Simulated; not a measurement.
# CsH: strain energy, fitted

CsH, Fm-3m, a = 6.433 Å. The program: PBE, PAW, 420 eV, Γ-centred 6×6×4 mesh on 4 atoms, Gaussian smearing 0.02 eV; no spin polarisation. Series: uniaxial strain along c, with a, b and atoms relaxed; x is the strain in per cent. The axes a, b, c are those of the computed cell (4.549, 4.549, 6.433 Å), along [1 1 0], [-1 1 0], [0 0 1] of the cell named above. y is the free energy over the unstrained cell, V0 = 33.278 Å³/atom.

```
x (%) y (meV/atom)
 -6.0          9.78
 -4.0          4.02
 -2.0          0.96
  0.0          0.00
  2.0          0.74
  4.0             ?
  6.0          5.78
```

**Question.** Fit y = c2 x² + c3 x³ to the other rows, turn c2 into a modulus, and predict the missing energy.

**Answer.** Least squares on the rows shown. y = 0.2159 x² − 0.009247 x³. In eV per unit strain² c2 is 2.159; this is Young's modulus along the axis (E = ½ Y V0 ε²): 2 × 2.159 × 160.2 / (33.278) = 21 GPa. The unstrained cell keeps some stress along the strain, worth a slope of -0.02 meV/atom per %, which the form leaves out. At x = 4.0 the fit asked for gives 2.86 meV/atom. The run gave 2.76 meV/atom, so the fit is 0.10 meV/atom too high, a small miss on the scale of the series.

Cost: 14 of the runs behind this (inputs of 4 atoms) took 3.4 to 14 s of wall time each (median 7.9 s), on one thread (processor not recorded). Of these: PBE single point, 3.4 s; PBE cell relaxation (6 runs), 7.2 to 14 s each. Each time covers all that its run computed. The program was a development build.
